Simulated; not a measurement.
¹⁷O NMR of the central transition in MgSiH6O6

Cell: a computed structure from the Materials Project (it need not be an observed phase).

Space group P2_1 (No. 4); a = 5.1617, b = 5.2026, c = 7.3640 Å, β = 90.08°.

| site | Wyckoff | site symmetry | x | y | z |
| --- | --- | --- | --- | --- | --- |
| Mg | 2a | 1 | 0.2472 | 0.0081 | 0.2512 |
| Si | 2a | 1 | 0.7480 | 0.5078 | 0.2492 |
| H5 | 2a | 1 | 0.5415 | 0.3010 | 0.4896 |
| H7 | 2a | 1 | 0.0354 | 0.2012 | 0.9856 |
| H9 | 2a | 1 | 0.6964 | 0.0447 | 0.7738 |
| H11 | 2a | 1 | 0.2263 | 0.4540 | 0.7313 |
| H13 | 2a | 1 | 0.0658 | 0.3519 | 0.4472 |
| H15 | 2a | 1 | 0.5877 | 0.1919 | 0.0511 |
| O17 | 2a | 1 | 0.6328 | 0.4672 | 0.4793 |
| O19 | 2a | 1 | 0.1331 | 0.0383 | 0.9801 |
| O21 | 2a | 1 | 0.1092 | 0.3109 | 0.6908 |
| O23 | 2a | 1 | 0.5582 | 0.1686 | 0.8116 |
| O25 | 2a | 1 | 0.0510 | 0.3494 | 0.3120 |
| O27 | 2a | 1 | 0.5978 | 0.2059 | 0.1869 |

One atom of each set is listed.

All values are calculated (DFT, PBE, plane waves and PAW, scalar-relativistic, 420 eV cutoff, Γ-centred 5×5×4 k-points, Fermi–Dirac smearing 0.02 eV), not measured.

¹⁷O has I = 5/2 and Q = -25.58 mb (Pyykkö 2018); at 16.4 T its Larmor frequency is ν₀ = 94.7 MHz. Only the quadrupole interaction is simulated: positions count from each site's isotropic chemical shift, and J coupling is left out, as are shift anisotropy and dipolar coupling, which fast spinning averages.

(1) Simulate the second-order pattern (fast magic-angle spinning, Gaussian broadening 0.3 kHz) of site O27 (1 H at 1.00 Å, 1 Si at 1.81 Å, 1 Mg at 2.14 Å; also 1 H at 1.70 Å).

Answers

(1) The calculation gives C_Q = -6.03 MHz and η = 0.93, so ν_Q = 0.905 MHz and the centre of gravity lies at -31.4 ppm (-2.97 kHz).

(offset (kHz), height): (-6.982, 0), (-6.792, 1), (-6.602, 4), (-6.412, 11), (-6.222, 15), (-6.033, 17), (-5.843, 17), (-5.653, 18), (-5.463, 18), (-5.273, 19), (-5.083, 20), (-4.893, 21), (-4.703, 22), (-4.513, 23), (-4.323, 25), (-4.133, 27), (-3.943, 31), (-3.753, 46), (-3.563, 71), (-3.374, 92), (-3.184, 100), (-2.994, 88), (-2.804, 69), (-2.614, 57), (-2.424, 50), (-2.234, 45), (-2.044, 41), (-1.854, 38), (-1.664, 36), (-1.474, 34), (-1.284, 32), (-1.094, 31), (-0.905, 29), (-0.715, 28), (-0.525, 27), (-0.335, 26), (-0.145, 21), (0.045, 9), (0.235, 1), (0.425, 0)

The run took 74 s of wall time (74 s of CPU time) and 0.65 GiB at its peak, on 1 thread of Arm Neoverse V2 (aarch64; 8 cores open to the job, memory cap 2.5 GiB, no GPU), a shared host with a load of 0.5 a core.
